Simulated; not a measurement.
# Te2Mo: further runs

One slab, Te2Mo, is run at these levels: PBEsol, RPBE+D4; tasks: relaxation of cell and atoms.

Everything below comes from runs of the program. Logs are shortened: lines on timing, memory, paths and dates and some standing lists are left out, and cuts for length are marked.

**1. Starting point**

The cell holds a slab with vacuum, 9 atoms: a = 3.562 Å, b = 3.562 Å, c = 31.563 Å, α = 90.00°, β = 90.00°, γ = 120.00°.

**2. Relaxation of cell and atoms, PBEsol, target pressure 2 GPa, at which the enthalpy is minimised**

input.yaml reads:

```yaml
crystal:
  lattice:
    - [3.5624185427, 0.0, 0.0]
    - [-1.7812092714, 3.0851449569, 0.0]
    - [0.0, 0.0, 31.56326574]
  atoms:
    - { symbol: Te, position: [0.0, 0.0, 0.05676208] }
    - { symbol: Te, position: [0.3333333333, 0.6666666667, 0.28898622] }
    - { symbol: Te, position: [0.3333333333, 0.6666666667, 0.82440425] }
    - { symbol: Te, position: [0.3333333333, 0.6666666667, 0.17559575] }
    - { symbol: Te, position: [0.3333333333, 0.6666666667, 0.71101378] }
    - { symbol: Te, position: [0.0, 0.0, 0.94323792] }
    - { symbol: Mo, position: [0.3333333333, 0.6666666667, 0.0] }
    - { symbol: Mo, position: [0.0, 0.0, 0.23230601] }
    - { symbol: Mo, position: [0.0, 0.0, 0.76769399] }
hamiltonian:
  xc: pbesol
  pseudopotentials: { kind: paw }
kpoints:
  mp_grid: { grid: [7, 7, 1] }
scf:
  occupations: { method: fermi_dirac, width: 0.05 }
output:
  forces: true
  stress: true
  eigenvalues: true
relax:
  f_tol: 0.01
  max_steps: 40
  cell: { stress_tol: 0.05, p_target: 2.0 }
```

Potentials or basis: built-in PAW.

Command:

```sh
> dft run input.yaml --threads 4 --pin off --max-ram 11264MiB --backend cpu --events-out ev --progress --plain --runs-dir out
```

What it wrote:

```text
Warning: RAYON_NUM_THREADS=4 ignored (pool sized by the plan → 4); use --threads N
Engine: dft, aarch64-unknown-linux-gnu
Pseudopotentials: kind: paw
Pseudopotential: Te, paw, valence charge 16, recommended cutoff 420 eV (normal), Te.paw
Pseudopotential: Mo, paw, valence charge 14, recommended cutoff 420 eV (normal), Mo.paw
Functional definition: PBEsol
  exchange = pbesol_x
  correlation = pbesol_c
Crystal: 9 atoms, lattice volume = 346.899 Å³
Basis set: ecut = 420 eV, 6699 PW (Γ), exchange–correlation on 48×48×432 points (8 copies of the dense FFT grid, shifted against one another)
Bands: 83, of which v1, the nominal top of the filled ones, is band 69 counted from 1 (68 counted from 0)
Symmetry: 12 space group operations
Space group: P-6m2 (ITA 187), of the structure as read, at distance tolerance 7.0e-5 Å
k-points: 8 of 49 (time reversal used)
Non-local potential: Te, projectors of the file, l = 0: 2, l = 1: 2, l = 2: 2, l = 3: 2
[... 434 lines left out ...]
  atom   5  Te    -0.00000000     0.00000000     0.00413354
  atom   6  Te     0.00000000     0.00000000    -0.00037044
  atom   7  Mo    -0.00000000     0.00000000     0.00000000
  atom   8  Mo     0.00000000     0.00000000     0.00081872
  atom   9  Mo     0.00000000     0.00000000    -0.00081872
  max |Σ_I F_I| component: 2.78e-17 eV/Å
--- Stress (GPa, compression-positive) ---
        2.002220      -0.000000       0.000000
       -0.000000       2.002220       0.000000
        0.000000       0.000000       2.012478
  P = ⅓ Tr σ = 2.0056 GPa (20.056 kbar)
--- Band table (eV; the first three rows and the last of 8) ---
  k-point 0: bands = ["-47.9038", "-47.9010", "-47.9010", "-23.8866", "-23.8866", "-23.8743", "-23.8743", "-23.8733", "-23.8733", "-23.8732", "-23.8732", "-23.8474", "-23.8474", "-23.8474", "-23.8474", "-23.8211", "-23.8211", "-23.8109", "-23.8109", "-23.8075", "-23.8075", "-23.8069", "-23.8069", "-23.8032", "-23.7946", "-23.7907", "-23.7904", "-23.7772", "-23.7772", "-23.7769", "-23.7769", "-23.7583", "-23.7562", "-22.1286", "-22.1286", "-22.1273", "-21.9312", "-21.9312", "-21.9258", "-21.9258", "-21.9258", "-21.9258", "-0.5466", "-0.3536", "-0.2092", "0.4106", "0.6126", "0.9040", "6.6494", "7.3780", "7.7192", "9.8918", "10.2378", "10.9897", "10.9897", "11.0063", "11.0063", "11.0069", "11.0069", "11.5519", "11.7951", "11.7951", "11.8127", "11.8127", "11.8330", "11.8330", "12.0822", "12.7707", "12.8240", "15.8399", "15.8399", "15.8795", "15.8795", "16.0283", "16.0283", "16.0922", "16.0922", "16.3123", "16.3123", "16.3552", "16.3552", "18.4304", "19.1008"]
  k-point 1: bands = ["-47.9015", "-47.8988", "-47.8988", "-23.8846", "-23.8814", "-23.8781", "-23.8732", "-23.8732", "-23.8694", "-23.8681", "-23.8681", "-23.8493", "-23.8493", "-23.8425", "-23.8425", "-23.8228", "-23.8226", "-23.8167", "-23.8116", "-23.8110", "-23.8107", "-23.8087", "-23.8078", "-23.8006", "-23.7917", "-23.7887", "-23.7884", "-23.7814", "-23.7810", "-23.7782", "-23.7778", "-23.7558", "-23.7538", "-22.1126", "-22.1126", "-22.1115", "-21.9632", "-21.9578", "-21.9578", "-21.9372", "-21.9318", "-21.9318", "-0.2421", "-0.0541", "0.0896", "0.6416", "0.8312", "1.1036", "6.9767", "7.6713", "8.0085", "9.7293", "10.0398", "10.3463", "10.3916", "10.4024", "10.8646", "11.2273", "11.2537", "11.2628", "11.4239", "11.4504", "11.4804", "11.5961", "11.6336", "11.6502", "12.3050", "12.5064", "12.6671", "14.8191", "15.0381", "15.1104", "15.1293", "15.1584", "15.2353", "15.4233", "15.6067", "15.7495", "16.0629", "16.1606", "16.3098", "18.8785", "19.8978"]
  k-point 2: bands = ["-47.8965", "-47.8938", "-47.8938", "-23.8891", "-23.8800", "-23.8768", "-23.8767", "-23.8701", "-23.8585", "-23.8568", "-23.8568", "-23.8522", "-23.8521", "-23.8319", "-23.8318", "-23.8278", "-23.8260", "-23.8254", "-23.8177", "-23.8175", "-23.8132", "-23.8109", "-23.8094", "-23.7961", "-23.7906", "-23.7903", "-23.7852", "-23.7820", "-23.7818", "-23.7801", "-23.7797", "-23.7503", "-23.7482", "-22.0774", "-22.0774", "-22.0766", "-22.0343", "-22.0290", "-22.0290", "-21.9506", "-21.9452", "-21.9452", "0.5933", "0.7586", "0.8928", "1.2712", "1.4175", "1.6303", "7.6804", "8.1383", "8.4059", "8.7649", "8.8108", "8.9998", "9.2622", "9.4822", "9.5174", "10.7442", "10.7842", "10.8361", "10.8939", "10.9774", "11.4701", "11.6922", "11.6951", "11.7610", "11.7943", "11.8721", "11.9040", "13.8406", "14.2846", "14.3004", "14.5438", "14.7294", "14.8394", "15.1008", "15.1875", "15.9294", "16.1428", "16.3324", "16.6440", "18.4695", "18.7258"]
  k-point 7: bands = ["-47.8909", "-47.8881", "-47.8881", "-23.8949", "-23.8782", "-23.8782", "-23.8682", "-23.8619", "-23.8583", "-23.8544", "-23.8544", "-23.8404", "-23.8401", "-23.8397", "-23.8332", "-23.8331", "-23.8298", "-23.8214", "-23.8207", "-23.8177", "-23.8158", "-23.8149", "-23.8148", "-23.7939", "-23.7887", "-23.7883", "-23.7853", "-23.7849", "-23.7793", "-23.7792", "-23.7787", "-23.7452", "-23.7431", "-22.0714", "-22.0661", "-22.0661", "-22.0384", "-22.0384", "-22.0379", "-22.0079", "-22.0024", "-22.0023", "2.0335", "2.1118", "2.1414", "2.2971", "2.3071", "2.3940", "7.6190", "7.7076", "7.7149", "7.8641", "7.9042", "8.0348", "8.9695", "9.0018", "9.0453", "9.1393", "9.1644", "9.4474", "9.5029", "9.9826", "10.0500", "10.6390", "10.8669", "11.1852", "12.2962", "12.4511", "12.5253", "13.8721", "14.0029", "14.0942", "14.1388", "14.3274", "14.7946", "14.9705", "15.0848", "15.1261", "16.4411", "16.4878", "17.1767", "17.3476", "17.5804"]
--- Relaxed structure (24 steps of the walk, 23 accepted, 1 SCFs on fresh bases) ---
  F+E_penalty+E_count = -56103.92915156 eV   max|allowed force component| = 4.134e-3 eV/Å   (the final SCF, on the basis selected at the relaxed cell)
  cell:  # Å, volume = 219.1382 Å³
    - [3.460201281551043, 2.8039155774534332e-11, 0.0]
    - [-1.730100640799804, 2.9966222120166544, 0.0]
    - [0.0, 0.0, 21.134150037330937]
  atoms:
    - { symbol: Te, position: [1.5407439555097887e-33, -2.1701890401338506e-17, 0.08572796378453515] }
    - { symbol: Te, position: [0.3333333333333333, 0.6666666666666667, 0.4066408786543021] }
    - { symbol: Te, position: [0.3333333333333333, 0.6666666666666667, 0.7647564159058059] }
    - { symbol: Te, position: [0.3333333333333333, 0.6666666666666667, 0.23524358409419385] }
    - { symbol: Te, position: [0.3333333333333333, 0.6666666666666667, 0.5933591213456978] }
    - { symbol: Te, position: [1.5407439555097887e-33, -2.1701890401338506e-17, 0.9142720362154649] }
    - { symbol: Mo, position: [0.3333333333333333, 0.6666666666666667, -1.2213378328722428e-20] }
    - { symbol: Mo, position: [0.0, -2.1701890401338506e-17, 0.32103948346492717] }
    - { symbol: Mo, position: [0.0, -2.1701890401338506e-17, 0.6789605165350732] }
```

Wall time 4.1 min (4 threads of Arm Neoverse V1, shared host); peak memory 0.95 GiB.

What came out:

* Free energy: -56103.9292 eV
* Relaxed volume: 24.35 Å³/atom
* Relaxed cell: a = 3.460 Å, b = 3.460 Å, c = 21.134 Å, α = 90.00°, β = 90.00°, γ = 120.00°
* Space group after relaxing (to 0.05 Å): P-6m2 (No. 187)
* Energy change on relaxing (the enthalpy is what falls): -6.5 meV/atom
* Ionic steps: 24
* Largest force after relaxing: 0.004 eV/Å
* Band gap on the k mesh: 0.76 eV, indirect (least direct gap 1.30 eV)

Forces in eV/Å, atoms in the order of the input:
```
Te   0.000  0.000  0.000
Te   0.000  0.000 -0.004
Te   0.000  0.000 -0.003
Te   0.000  0.000  0.003
Te   0.000  0.000  0.004
Te   0.000  0.000  0.000
Mo   0.000  0.000  0.000
Mo   0.000  0.000  0.001
Mo   0.000  0.000 -0.001
```

Step by step:
```
step  energy change (eV)  largest force (eV/Å)  volume (Å³)
   1              0.0000                0.1776       346.90
   2              0.1555                0.6590       305.18
   3             -0.0136                0.1432       299.38
   4             -0.0204                0.1361       293.23
   5             -0.0295                0.1321       287.77
   6             -0.0339                0.1058       282.39
   7             -0.0310                0.1154       276.65
   8             -0.0417                0.1050       272.15
   9             -0.0192                0.1040       265.54
  10             -0.0532                0.5989       265.19
  11             -0.0352                0.2039       256.97
  12             -0.0369                0.1416       252.41
  13             -0.0441                0.1399       248.48
  14             -0.0499                0.1387       244.61
  15             -0.0535                0.1377       240.72
  16             -0.0565                0.0712       237.02
  17             -0.0584                0.2634       233.14
  18             -0.0446                0.1789       228.81
  19             -0.0731                0.0828       226.45
  20             -0.0596                0.1002       221.96
  21             -0.0882                0.0855       221.59
  22             -0.0716                0.0143       219.64
  23             -0.0659                0.0050       219.14
  24             -0.0583                0.0041       219.14
```

Final structure:
```
CELL_PARAMETERS angstrom
3.46020 0.00000 0.00000
-1.73010 2.99662 0.00000
0.00000 0.00000 21.13415
ATOMIC_POSITIONS crystal
Te 0.00000 0.00000 0.08573
Te 0.33333 0.66667 0.40664
Te 0.33333 0.66667 0.76476
Te 0.33333 0.66667 0.23524
Te 0.33333 0.66667 0.59336
Te 0.00000 0.00000 0.91427
Mo 0.33333 0.66667 0.00000
Mo 0.00000 0.00000 0.32104
Mo 0.00000 0.00000 0.67896
```

Levels at points of the mesh, in eV from the valence-band top:
| k point | band 67 | band 68 | band 69 | band 70 | band 71 | band 72 |
| --- | --- | --- | --- | --- | --- | --- |
| (0.00, 0.00, 0.00) | -0.74 | -0.05 | 0.00 | 3.02 | 3.02 | 3.06 |

Caveat: the volume moved by over 15 %; odd divisions of the mesh miss points on the zone boundary, where band edges often lie, so the gap on the mesh can be too wide; the plane-wave basis is chosen anew once the cell has moved, so the energies of steps on either side of that aren't comparable; spin-orbit coupling is left out, which moves the levels of the heavy elements; the PAW data sets come from PBE, with cores solved anew for the run's functional, which leaves a small shift of forces and pressure.

**3. Relaxation of cell and atoms, RPBE+D4**

Edit input.yaml of step 2 so:

```diff
@@ -16,6 +16,7 @@
 hamiltonian:
-  xc: pbesol
+  xc: rpbe
   pseudopotentials: { kind: paw }
+  dispersion: d4
 kpoints:
-  mp_grid: { grid: [7, 7, 1] }
+  mp_grid: { grid: [9, 9, 1] }
 scf:
@@ -29,2 +30,2 @@
   max_steps: 40
-  cell: { stress_tol: 0.05, p_target: 2.0 }
+  cell: { stress_tol: 0.05 }
```

Potentials or basis: built-in PAW.

Command:

```sh
> dft run input.yaml --threads 4 --pin off --max-ram 11264MiB --backend cpu --events-out ev --progress --plain --runs-dir out
```

It took 86 s on 4 threads of Arm Neoverse V1, shared host; peak memory 1 GiB.

Results (log left out):

```
Free energy                            : -56833.2139 eV
Relaxed volume                         : 34.90 Å³/atom
Relaxed cell                           : a = 3.477 Å, b = 3.477 Å, c = 29.995 Å, α = 90.00°, β = 90.00°, γ = 120.00°
Space group after relaxing (to 0.05 Å) : P-6m2 (No. 187)
Energy gained by relaxing              : 39.5 meV/atom
Ionic steps                            : 6
Largest force after relaxing           : 0.004 eV/Å
Band gap on the k mesh                 : 0.71 eV, indirect (least direct gap 1.16 eV)
```

Forces on the atoms (eV/Å):
```
Te   0.000  0.000  0.004
Te   0.000  0.000  0.002
Te   0.000  0.000  0.001
Te   0.000  0.000 -0.001
Te   0.000  0.000 -0.002
Te   0.000  0.000 -0.004
Mo   0.000  0.000  0.000
Mo   0.000  0.000  0.000
Mo   0.000  0.000  0.000
```

The path:
| step | energy change (eV) | largest force (eV/Å) | volume (Å³) |
| --- | --- | --- | --- |
| 1 | 0.0000 | 0.2360 | 346.90 |
| 2 | -0.1678 | 0.3326 | 310.07 |
| 3 | -0.3553 | 0.1851 | 313.05 |
| 4 | -0.3563 | 0.1964 | 313.29 |
| 5 | -0.3604 | 0.0040 | 314.10 |
| 6 | -0.3559 | 0.0043 | 314.10 |

Final structure:
```
Te Mo
1.0
     3.47735    0.00000    0.00000
    -1.73868    3.01148    0.00000
     0.00000    0.00000   29.99471
Te Mo
6 3
Direct
  0.00000 0.00000 0.06074
  0.33333 0.66667 0.28522
  0.33333 0.66667 0.83631
  0.33333 0.66667 0.16369
  0.33333 0.66667 0.71478
  0.00000 0.00000 0.93926
  0.33333 0.66667 0.00000
  0.00000 0.00000 0.22450
  0.00000 0.00000 0.77550
```

Levels at points of the mesh, in eV from the valence-band top:
```
           k point  band 67  band 68  band 69  band 70  band 71  band 72
(0.00, 0.00, 0.00)    -1.03    -0.02     0.00     2.85     2.85     2.92
```

Caveat: odd divisions of the mesh miss points on the zone boundary, where band edges often lie, so the gap on the mesh can be too wide; the plane-wave basis is chosen anew once the cell has moved, so the energies of steps on either side of that aren't comparable; spin-orbit coupling is left out, which moves the levels of the heavy elements; the PAW data sets come from PBE, with cores solved anew for the run's functional, which leaves a small shift of forces and pressure.
